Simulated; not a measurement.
**Energy ranking of TiBe₁₂ structures**

Computed with DFT PBE, scalar-relativistic, plane waves, PAW. Settings: cutoff 420 eV, Γ-centred meshes no coarser than 0.19 Å⁻¹ for metals and 0.3 Å⁻¹ for insulators (2π included), Gaussian smearing.

Temperature and zero-point effects are left out. Larger cells and other orderings weren't all tried, so the list isn't exhaustive. For metals, differences of a few meV/atom aren't resolved. No run is spin-polarised.

```csv
#,started from,space group,atoms,V (Å³/atom),ΔE (meV/atom),gap on mesh (eV)
1,database cell,I4/mmm (No. 139),13,8.6,0,0.00
2,database cell,P6/mmm (No. 191),13,8.7,86,0.00
```

The lowest structure: Space group I4/mmm (No. 139), tetragonal, a = 7.331 Å, c = 4.143 Å. Ti has 12 Be at 2.57–2.62 Å and 8 Be at 2.79 Å; around Be on Wyckoff site f (4 atoms of the primitive cell) lie 10 Be at 2.07–2.23 Å; Be on Wyckoff site i (4 atoms of the primitive cell) has 9 Be at 2.18–2.34 Å, 1 Ti at 2.57 Å and 4 Be at 2.58 Å; Be on Wyckoff site j (4 atoms of the primitive cell) is coordinated by 4 Be at 2.12 Å, 6 Be at 2.26–2.34 Å and 2 Ti at 2.62 Å. Its energy against the elements is -0.14 eV/atom. Energies over the elements count from the lowest elemental structures computed at the same level, with no empirical corrections.

```
Ti Be
1.0
    -3.66537    3.66537    2.07172
     3.66537   -3.66537    2.07172
     3.66537    3.66537   -2.07172
Ti Be
1 12
Direct
  0.00000 0.00000 0.00000
  0.00000 0.00000 0.50000
  0.50000 0.50000 0.50000
  0.00000 0.50000 0.00000
  0.50000 0.00000 0.00000
  0.35124 0.00000 0.35124
  0.64876 0.00000 0.64876
  0.00000 0.64876 0.64876
  0.00000 0.35124 0.35124
  0.28228 0.50000 0.78228
  0.71772 0.50000 0.21772
  0.50000 0.71772 0.21772
  0.50000 0.28228 0.78228
```

The second: Space group P6/mmm (No. 191), hexagonal, a = 4.232 Å, c = 7.318 Å. Ti has 8 Be at 2.44–2.54 Å and 12 Be at 2.75 Å; Be on Wyckoff site c (2 atoms of the primitive cell) is coordinated by 6 Be at 2.14 Å, 3 Ti at 2.44 Å and 3 Be at 2.44 Å; Be on Wyckoff site d (2 atoms of the primitive cell) has 6 Be at 2.26 Å, 3 Be at 2.44 Å and 6 Be at 2.69 Å; around Be on Wyckoff site e (2 atoms of the primitive cell) lie 7 Be at 2.25 Å, 1 Ti at 2.54 Å and 6 Be at 2.69 Å.

Time and hardware: 6 of the runs behind this (inputs of 2 to 13 atoms) took 4 s to 2.4 min of wall time each (median 33 s), on 1 to 4 threads of Arm Neoverse V1 (where recorded). Launch command of the longest: `dft run input.yaml --threads 1 --pin off --max-ram 2560MiB --backend cpu --events-out ev --progress --plain --runs-dir out`. Some hosts were shared, so the times are rough. The program was a development build.
